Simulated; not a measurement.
¹³⁵Ba nuclear quadrupole resonance in BaPbO₃

Cell: a COD entry, its atoms then relaxed with PBE in this cell.

Space group Imma (No. 74); a = 6.0070, b = 8.4760, c = 6.0630 Å.

```
site  Wyckoff  site symmetry       x       y       z
  Ba       4e            mm2  0.5000  0.7500  0.4938
  Pb       4b          2/m..  0.0000  0.0000  0.5000
  O5       8g            .2.  0.2500  0.9574  0.2500
  O9       4e            mm2  0.0000  0.2500  0.4253
```

One atom of each set is listed; the run and its k-mesh use a cell of 10 atoms with edges of 6.01, 6.01, 6.01 Å.

The numbers come from a DFT calculation (PBE, plane waves and PAW, scalar-relativistic, 420 eV cutoff, Γ-centred 7×7×7 k-points, Fermi–Dirac smearing 0.02 eV).

¹³⁵Ba: I = 3/2, Q = 153.0 mb (year-2017 value). Static lattice, zero field.

Problem. Predict the zero-field ¹³⁵Ba lines of each site.

Solution. For I = 3/2 there is one line, ν = (|C_Q|/2)(1 + η²/3)^½.

```tsv
site	atoms	V_zz (10²¹ V/m²)	C_Q (MHz)	η	line frequencies (MHz)
Ba	2	-6.86	-25.4	0.65	13.5
```

Problem. And for ¹³⁷Ba (I = 3/2, Q = 236.0 mb) on Ba?

Solution. C_Q scales with Q to -39.1 MHz, with lines at 20.9 MHz.

At Ba V_zz points along its shortest bond, to O (within 1°).

At this cell the PBE pressure is 7 GPa, so with PBE the cell would grow if it were relaxed. Without spin–orbit coupling (the program notes it for Ba) the gradients can shift by some per cent, and by up to a factor of two, as the program warns. With a gap of 0.3 eV on this mesh, the gradients can still move by some per cent as the k-mesh gets denser.

The relaxation (4 steps) took 16 s of wall time (59 s of CPU time) and 0.89 GiB at its peak, on 4 threads of Intel Xeon 6975P-C (Granite Rapids) (x86_64; 44 cores open to the job, memory cap 10.0 GiB, no GPU), a shared host with a load of 0.2 a core.
